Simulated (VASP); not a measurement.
The system is HfS2.

```
Hf S
1.0
     3.63966    0.00000    0.00000
    -1.81983    3.15204    0.00000
     0.00000    0.00000    6.05556
Hf S
1 2
Direct
  0.00000 0.00000 0.00000
  0.33333 0.66667 0.23605
  0.66667 0.33333 0.76395
```

The cell is a database's computed one.

```yaml
Program: VASP 6.6.1
Task: relaxation of cell and atoms
Functional: rev-vdW-DF2
Potentials_or_basis: VASP PAW PBE potentials, release 64 (Hf_pv, S)
Cutoff: 600 eV
k_mesh: 8 × 8 × 5
Occupations: fermi-dirac, width 0.05 eV
Spin: no spin polarisation
```

At the start: pressure -0.3 GPa; volume 23.16 Å³/atom.

Q: How do energy, volume and symmetry change on relaxing?

A: Over 11 steps the energy falls by 5.8 meV/atom and the volume is 22.03 Å³/atom (-4.9 %); space group P-3m1 (No. 164, to 0.05 Å).

Step by step:
```tsv
step	energy change (eV)	largest force (eV/Å)	pressure (GPa)	volume (Å³)
1	0.0000	0.2056	-0.29	69.47
2	-0.0045	0.1389	-0.22	69.05
3	-0.0066	0.0487	-0.12	68.50
4	-0.0095	0.0547	-0.01	68.04
5	-0.0154	0.0722	0.35	66.67
6	-0.0092	0.0919	1.42	63.95
7	-0.0163	0.0983	0.66	65.98
8	-0.0174	0.0145	-0.12	66.12
9	-0.0174	0.0026	-0.04	66.10
10	-0.0174	0.0001	-0.02	66.10
11	-0.0174	0.0032	0.00	66.08
```

Final structure:
```
Hf S
1.0
     3.61437    0.00000    0.00000
    -1.80718    3.13013    0.00000
     0.00000    0.00000    5.84117
Hf S
1 2
Cartesian
  0.0000 0.0000 0.0000
  0.0000 2.0868 1.4529
  1.8072 1.0434 4.3882
```

Caveat: the PAW data sets were made with another functional, which shifts forces and pressure a little.

Cost: the rev-vdW-DF2 cell relaxation behind this (3 atoms in its input) took 7.4 min (wall time) on one MPI rank of Intel Xeon 6975P-C (Granite Rapids). Command: `mpirun -np 1 vasp_std > vasp.out`. The host was shared, so the time is rough.
